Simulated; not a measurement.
Stress against strain in YAu

```xyz
2
Lattice="3.5590 0.0000 0.0000 0.0000 3.5590 0.0000 0.0000 0.0000 3.5590" Properties=species:S:1:pos:R:3 pbc="T T T"
Y     1.7795    1.7795    1.7795
Au    0.0000    0.0000    0.0000
```

Atoms are numbered in the order listed.

The geometry is COD entry 1510318, unchecked; take it as a test cell.

No spin–orbit coupling, which matters for the heavy atoms here.

All numbers below come from DFT, LDA, all-electron LAPW, scalar-relativistic.

Settings: a Γ-centred 10×10×10 k mesh, Fermi–Dirac smearing of 0.05 eV, basis error target 1 meV/atom, no spin polarisation.

The strain is applied along the Cartesian axes of the cell as listed (the other components stay zero). Fractional coordinates are held (clamped ions).

σ is the change of stress from the unstrained cell, whose pressure is -3.44 GPa (positive in compression); in σ tension is positive, so slopes are stress–strain coefficients at that pressure. In a metal the k mesh adds noise.

Only quantities that a quadratic follows smoothly over the whole series are listed; rougher ones are left out.

| εzz | σzz (GPa) | σxx (GPa) |
| --- | --- | --- |
| -0.0200 | -2.82 | -1.38 |
| 0.0000 | 0.00 | 0.00 |
| 0.0100 | 1.37 | 0.62 |
| 0.0200 | 2.64 | 1.23 |

(1) Fit the series and read off the stiffness at zero strain.

(2) One run, at εzz = -0.0100, is withheld. Predict its row.

Results:

(1) Least-squares fits y = p0 + p1 x + p2 x² to the rows give σzz (GPa): p1 = 137, p2 = -250; σxx (GPa): p1 = 65.1, p2 = -180. So C11 = 137 GPa and C12 = 65 GPa, which gives B = (C11 + 2 C12)/3 = 89 GPa.

(2) The fits give -1.38, -0.67; the run gave -1.42, -0.66.

Time and hardware: 5 timed runs behind this (inputs of 2 atoms) took 37 to 45 s of wall time each (median 42 s), on one thread of Arm Neoverse V2. Launch command: `dft run input.yaml --threads 1 --pin off --max-ram 3072MiB --backend cpu --events-out ev --progress --plain --runs-dir out`. The hosts were shared, and the program was a development build.
